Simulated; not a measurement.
CoH under pressure: fit and missing row

CoH, Fm-3m, a = 3.702 Å. The structure is a Materials Project entry; whether it is the stable form wasn't checked. The program: PBE, PAW, 420 eV, Γ-centred 20×20×20 mesh on 2 atoms, Gaussian smearing 0.10 eV; collinear spin, largest moment 1.2 μB. Cell and atoms are relaxed at each pressure, and no other structure is tried, so the rows at high pressure may lie past a change of phase.

```tsv
V (Å³/atom)	P (GPa)
?	90.00
5.379	50.02
5.760	25.00
6.028	12.01
6.226	4.05
6.312	1.01
6.340	0.05
6.372	-1.00
```

Q: Take V0 = 6.340 Å³/atom, count pressures from its P0 = 0.05 GPa, fit the third-order Birch–Murnaghan form to the other rows, and predict the missing volume.

A: With the Eulerian strain f = ½[(V0/V)^(2/3) − 1] and y = (P − P0)/[3f(1 + 2f)^(5/2)], the form is the line y = B0 + 1.5 B0 (B0′ − 4) f. Rows (f, y): 0.05791, 218.7; 0.03303, 214.6; 0.01711, 214.2; 0.00608, 212.8; 0.00148, 214.6; -0.00168, 210.1. Means f = 0.01899, y = 214.17; Σ(Δf)² = 0.002616, ΣΔfΔy = 0.2766; the slope is their ratio. y = 212.2 + 105.7 f GPa, so B0 = 212.2 GPa and B0′ = 4 + 2 × (105.7)/(3 × 212.2) = 4.33. P = 90.00 GPa is met at f = 0.08958 (y = 221.67), so V = V0 (1 + 2f)^(−3/2) = 4.951 Å³/atom. The run gave 4.962 Å³/atom, so the fit is 0.011 Å³/atom too low, 0.78 % of the span of the series, against an rms of 0.001 Å³/atom on the fitted rows. The row lies outside the fitted range. A fourth-order term fitted to the same rows gives P = 89.37 GPa at this row's volume (the line 88.80, the run 90.00), which recovers part of the miss. The records add, with no proof that it causes the miss: the largest moment runs from 0.95 to 1.20 μB along the series.

The largest moment runs from 0.95 to 1.20 μB along the series, so B0 and B0′ hold the change of the moment too.

Cost: 8 of the runs behind this (inputs of 2 atoms) took 20 to 38 s of wall time each (median 34 s), on one thread (processor not recorded). Among them: PBE cell relaxation, 38 s. The program was a development build.
